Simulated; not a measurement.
## Pressure against volume: BaS

```
Ba S
1.0
     0.00000    3.22568    3.22568
     3.22568    0.00000    3.22568
     3.22568    3.22568    0.00000
Ba S
1 1
Direct
  0.00000 0.00000 0.00000
  0.50000 0.50000 0.50000
```

Structure from Materials Project entry mp-1500 (possibly hypothetical), not relaxed further.

No spin–orbit coupling, which matters for the heavy atoms here.

All numbers are computed: DFT, r2SCAN, all-electron LAPW, scalar-relativistic; DFT, r2SCAN, PAW with the program's default frozen-core files, scalar-relativistic.

For LAPW: a Γ-centred 7×7×7 k mesh, Fermi–Dirac smearing of 0.02 eV, basis error target 1 meV/atom, no spin polarisation. PAW takes a cutoff of 500 eV at this cell (files made with PBE, cores remade for this functional). The runs share mesh, smearing and spin set-up. Plane-wave (PAW) pressures include the program's estimate of the Pulay term.

The cell above is scaled evenly, with fractional coordinates and shape held.

```csv
V/V(cell),V (Å³/atom),"P, LAPW (GPa)","P, PAW (GPa)","gap on the k mesh, LAPW (eV)","free energy over the lowest listed, PAW (meV/atom)"
0.9405,31.566,2.44,2.44,2.57,11.2
0.9800,32.892,0.36,0.36,2.63,0.0
1.0000,33.563,-0.53,-0.53,2.65,0.4
1.0200,34.234,?,?,?,?
1.0600,35.577,-2.68,-2.69,2.72,21.4
```

Fill in the row V/V(cell) = 1.0200.

P, LAPW (GPa) = -1.33, P, PAW (GPa) = -1.33, gap on the k mesh, LAPW (eV) = 2.68, free energy over the lowest listed, PAW (meV/atom) = 4.3.

What do Birch–Murnaghan fits to the pressures give?

LAPW: V0 = 33.16 Å³/atom, B0 = 45 GPa, B0′ = 4.4; PAW: V0 = 33.15 Å³/atom, B0 = 45 GPa, B0′ = 4.4.

PAW's V0 lies -0.01 % from the all-electron value and its B0 0.0 %. Symmetry fixes shape and coordinates here, so this is the relaxed modulus.

Timing: 10 timed runs behind this (inputs of 2 atoms) took 5.8 to 15 s of wall time each (median 6.2 s), on one thread (processor not recorded). The program was a development build.
